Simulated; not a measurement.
Geometry optimisation: input, command and trajectory.

```yaml
crystal:
  lattice:
    - [-1.3287777359, 1.9077437812, 4.0026136818]
    - [1.3287777359, -1.9077437812, 4.0026136818]
    - [1.3287777359, 1.9077437812, -4.0026136818]
  atoms:
    - { symbol: Mo, position: [0.0, 0.0, 0.0] }
    - { symbol: Pt, position: [0.6638316669, 0.6638316669, 0.0] }
    - { symbol: Pt, position: [0.3361683331, 0.3361683331, 0.0] }
basis:
  ecutwfc: 420
kpoints:
  mp_grid: { grid: [18, 18, 18] }
hamiltonian:
  xc: pbesol
scf:
  occupations: { method: gaussian, width: 0.1 }
output:
  forces: true
  stress: true
  eigenvalues: true
relax:
  adjacent_minimum: "off"
  f_tol: 0.01
  max_steps: 30
  cell: { stress_tol: 0.1, fix: [volume] }
```

```bash
dft run input.yaml --threads 1 --pin off --max-ram 2560MiB --backend cpu --events-out ev --progress --plain --runs-dir out
```

Theory: DFT PBEsol, scalar-relativistic, plane waves, PAW.

The volume is held at 0.91 times that of the relaxed cell.

Of 4 frames 3 are shown, positions in Å and forces in eV/Å; the SCF threshold varies from step to step. Steps run on the plane waves of an earlier cell, with a Pulay correction in the pressure. The basis is chosen afresh for the last frame, the zero of the energies, and at times for earlier ones too; energy and pressure step there, also at an unchanged geometry.

```xyz
3
Lattice="-1.3288 1.9077 4.0026 1.3288 -1.9077 4.0026 1.3288 1.9077 -4.0026" Properties=species:S:1:pos:R:3:forces:R:3 pbc="T T T" step=1 free_energy_over_end_meV_per_atom=0.04 pressure_GPa=36.32
Mo    0.0000    0.0000    0.0000    0.0000    0.0000    0.0000
Pt    0.0000    0.0000    5.3141    0.0000    0.0000    0.0557
Pt    0.0000    0.0000    2.6911    0.0000    0.0000   -0.0557
3
Lattice="-1.3276 1.9092 4.0033 1.3276 -1.9092 4.0033 1.3276 1.9092 -4.0033" Properties=species:S:1:pos:R:3:forces:R:3 pbc="T T T" step=2 free_energy_over_end_meV_per_atom=0.03 pressure_GPa=36.28
Mo    0.0000    0.0000    0.0000    0.0000    0.0000    0.0000
Pt    0.0000    0.0000    5.3181    0.0000    0.0000   -0.0548
Pt    0.0000    0.0000    2.6885    0.0000    0.0000    0.0548
3
Lattice="-1.3281 1.9089 4.0022 1.3281 -1.9089 4.0022 1.3281 1.9089 -4.0022" Properties=species:S:1:pos:R:3:forces:R:3 pbc="T T T" step=4 free_energy_over_end_meV_per_atom=0.00 pressure_GPa=36.30
Mo    0.0000    0.0000    0.0000    0.0000    0.0000    0.0000
Pt    0.0000    0.0000    5.3152    0.0000    0.0000   -0.0006
Pt    0.0000    0.0000    2.6892    0.0000    0.0000    0.0006
```

It took 2.6 min on 1 thread of Arm Neoverse V2 (shared host), peak memory 0.99 GiB.

Spin–orbit coupling is left out, which can shift energies with elements as heavy as these.